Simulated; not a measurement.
## Na2CO3 — Na-23 NMR of the central transition

Cell: a structure deposited in the COD, its atoms then relaxed with PBE in this cell.

```xyz
12
Lattice="4.4525 -2.6185 0.0000 4.4525 2.6185 0.0000 -1.1866 0.0000 5.9274" Properties=species:S:1:pos:R:3 pbc="T T T"
Na    0.0000    0.0000    0.0000
Na   -0.5933    0.0000    2.9637
Na    5.0831    0.0000    4.4197
Na    2.6353    0.0000    1.5077
C     5.6260    0.0000    1.4785
C     2.0925    0.0000    4.4489
O     5.0169   -1.1182    1.7108
O     2.7015   -1.1182    4.2166
O     2.7015    1.1182    4.2166
O     5.0169    1.1182    1.7108
O     6.8380    0.0000    1.0220
O     0.8805    0.0000    4.9054
```

Atom numbers follow the list; atoms alike are taken as one site, whose name carries the number of the first.

Level of theory: DFT, PBE, plane waves and PAW, scalar-relativistic, 420 eV cutoff, Γ-centred 5×5×4 k-points, Fermi–Dirac smearing 0.02 eV.

Na-23 has I = 3/2 and Q = 104.0 mb (Pyykkö 2018); at 7.05 T its Larmor frequency is ν₀ = 79.4 MHz. Only the quadrupole interaction is simulated: positions count from each site's isotropic chemical shift, and J coupling is left out, as are shift anisotropy and dipolar coupling, which fast spinning averages.

(1) What does the Na-23 spectrum (fast magic-angle spinning) show for each site?

Results:

(1) 

```tsv
site	first shell	C_Q (MHz)	η	P_Q (MHz)	δ_QIS (ppm)	breadth (kHz)
Na1	6 O at 2.31–2.34 Å	-1.09	0.12	1.09	-4.74	0.836
Na2	6 O at 2.27–2.44 Å	2.25	0.09	2.25	-20.1	3.51
Na3	9 O at 2.57–2.93 Å; also 3 Na at 3.04–3.24 Å	2.32	0.16	2.33	-21.5	3.82
```

δ_QIS = −(ν_Q²/30ν₀²)[I(I+1) − 3/4](1 + η²/3) × 10⁶ ppm with ν_Q = 3|C_Q|/[2I(2I−1)]; it falls as 1/B₀² in ppm, and the breadth as 1/B₀ in kHz.

The database entry as given showed forces above 3 eV/Å or a pressure above 30 GPa, though relaxing it moves no atom far.

The relaxation (6 steps) took 66 s of wall time (66 s of CPU time) and 0.49 GiB at its peak, on 1 thread of Arm Neoverse V2 (aarch64; 8 cores open to the job, memory cap 2.5 GiB, no GPU), a shared host with a load of 0.4 a core.
